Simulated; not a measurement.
TiNi: the effect of functional

TiNi:

```xyz
2
Lattice="2.7895 0.0000 0.0000 0.0000 2.7895 0.0000 0.0000 0.0000 3.6517" Properties=species:S:1:pos:R:3 pbc="T T T"
Ni    0.0000    0.0000    0.0000
Ti    1.3947    1.3947    1.8258
```

The cell comes from a database or a generator and needn't be the stable form of this composition.

The cell isn't the ideal one: volume scaled by 1.06.

Alike in all runs:

```yaml
Program: an electronic-structure code
Task: single point
Potentials_or_basis: all-electron LAPW, scalar-relativistic
Basis_error_allowed: 0.001 eV/atom
k_mesh: 10 × 10 × 8
Occupations: fermi-dirac, width 0.05 eV
Spin: collinear spin, ferromagnetic start
Starting_moments: "[1.0, 1.0] μB"
```

```tsv
functional	cutoff	pressure (GPa)	moment (μB)
LDA	257 eV (chosen from the basis error)	-18.8	0.00
PBEsol	257 eV (chosen from the basis error)	?	?
r2SCAN	258 eV (chosen from the basis error)	-10.3	0.72
```

What does the run with functional PBEsol give?

Pressure -13.7 GPa; moment 0.00 μB.

Caveats: the starting moments weren't kept (some runs).

Runs at the PBE level aren't shown here.

Wall-clock times with 2 atoms in the input: LDA single point, 26 s; PBEsol single point, 31 s; r2SCAN single point, 54 s. They ran on 2 threads of Arm Neoverse V2. The times give a sense of scale, and aren't a controlled comparison. The hosts were shared with other jobs. The program was a development build.
